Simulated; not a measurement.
CsCl (Fm-3m), a vibration from a frozen displacement

Method: DFT PBE, scalar-relativistic, plane waves, PAW. The runs took a 420 eV cutoff, a Γ-centred 6×6×6 mesh and Gaussian smearing (0.05 eV). Spin–orbit coupling is left out, which matters for the heavy elements here. No spin polarisation. Energies are free energies at this smearing, counted from the undisturbed cell; pressure is positive in compression.

Zero of the scan (as given, not relaxed at this level; it stands at 0.3 GPa; this rock-salt form isn't the usual structure):

```
CELL_PARAMETERS angstrom
0.00000 3.51000 3.51000
3.51000 0.00000 3.51000
3.51000 3.51000 0.00000
ATOMIC_POSITIONS crystal
Cs 0.00000 0.00000 0.00000
Cl 0.50000 0.50000 0.50000
```

Every Cl atom is moved by x along the Cartesian unit vector (0.000, -0.707, -0.707); the cell and all other atoms stay fixed. The cell's volume is 86.49 Å³; the moved atoms weigh 35.450 u together and the others 132.905 u. Some rows repeat others by symmetry and weren't run.

```
  x (Å)  ΔE (meV/cell) total force on the moved atoms along the move (eV/Å) pressure (GPa)
-0.5000         121.37                                                0.5295          1.2911
-0.4375          90.92                                                0.4458          1.0579
-0.3750          65.50                                                0.3687          0.8579
-0.3125          44.71                                                0.2976          0.6903
-0.2500          28.20                                                0.2315          0.5543
-0.1250           6.91                                                0.1113          0.3747
 0.0000           0.00                                                0.0000          0.3152
 0.1250           6.91                                               -0.1113          0.3747
 0.2500          28.20                                               -0.2315          0.5543
 0.3125          44.71                                               -0.2976          0.6903
 0.3750          65.50                                               -0.3687          0.8579
 0.4375          90.92                                               -0.4458          1.0579
 0.5000         121.37                                               -0.5295          1.2911
```

Problem. What frequency belongs to this motion?

Solution. The force constant is k = −dF/dx = 0.890 eV/Å², from the parabola through x = -0.1250, 0 and 0.1250. In every cell the moved atoms swing against the rest, so the mass is μ = m₁m₂/(m₁ + m₂) = 27.985 u, and ν̃ = 521.5 cm⁻¹ × √(|k|/μ) = 93 cm⁻¹. To first order in x, and within 1 %, the force on every atom lies along the move and, within each of the two groups, in proportion to the atom's mass, so this is itself a mode at the zone centre of this cell, taken without macroscopic field (the transverse frequency in a polar insulator).

Problem. How far does the harmonic law reach?

Solution. At x = -0.500 Å, kx²/2 = 111.30 meV against the computed 121.37 meV (+9.0 %): the well stiffens in this direction at large amplitude.

Problem. The pressure changes with x². What does that say about the frequency under compression?

Solution. With E = k(V)x²/2, k ∝ V^(−2γ) and x scaling with the cell as V^(1/3), P − P0 = −∂E/∂V = (2γ − 2/3) ΔE/V. At x = 0.2500 Å, V(P − P0) = 86.49 × 0.23906 / 160.2 eV = 129.05 meV and ΔE = 28.20 meV, so γ = 1/3 + V(P − P0)/(2ΔE) = 2.62. This is the Grüneisen parameter of the motion under uniform scaling of the cell: shrinking the cell evenly by 1 % in volume raises the frequency by about 2.62 %.

Time and hardware: 7 of the runs behind this (PBE single point; inputs of 2 atoms) needed 3.2 to 12 s of wall time each (median 8.8 s), on one thread (processor not recorded). Launch command: `dft run input.yaml --threads 1 --pin off --max-ram 1228MiB --backend cpu --events-out ev --progress --plain --runs-dir out`. The program was a development build.
